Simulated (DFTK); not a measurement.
## NbC (Niobocarbide) under changes of volume

One of the cells (11.158 Å³/atom); the others are scaled copies at fixed shape and fractional positions:

```
Nb C
1.0
     0.00000    2.23455    2.23455
     2.23455    0.00000    2.23455
     2.23455    2.23455    0.00000
Nb C
1 1
Cartesian
  0.0000 0.0000 0.0000
  2.2346 2.2346 2.2346
```

```yaml
Program: DFTK 0.8.2
Functional: PBEsol
Potentials_or_basis: dojo.nc.sr.pbesol.v0_4_1.standard.upf (PBEsol)
Cutoff: 1116 eV
k_mesh: 10 × 10 × 10
Occupations: fermi-dirac, width 0.05 eV
Spin: no spin polarisation
```

| volume (Å³/atom) | energy over the lowest point (meV/atom) | pressure (GPa) |
| --- | --- | --- |
| 10.488 | 27.82 | 17.7 |
| 10.711 | ? | ? |
| 10.934 | 0.00 | 2.6 |
| 11.158 | 0.78 | -3.8 |
| 11.381 | 10.05 | -9.6 |
| 11.604 | 26.96 | -14.8 |
| 11.827 | 50.75 | -19.5 |

Problem. What does the run at 10.711 Å³/atom give?

Solution. Energy over the lowest point 8.67 meV/atom; pressure 9.8 GPa.

Worked out: A Birch-Murnaghan fit of order 3 (a polynomial in V^(-2/3)) to the other rows has its minimum at 11.03 Å³/atom with B0 = V·E''(V) = 320 GPa and B' = 4.2. It gives 8.67 meV/atom at 10.711 Å³/atom, against the run's 8.67, and -dE/dV = 9.9 GPa, against 9.8.

Energies are extrapolated to zero smearing.

Cost: 7 timed runs behind this (PBEsol single point; inputs of 2 atoms) took 36 to 44 s of wall time each (median 41 s), on one thread of Intel Xeon Platinum 8375C (Ice Lake). Launch command: `julia --threads=1 run.jl`. The hosts were shared, so the times are rough.
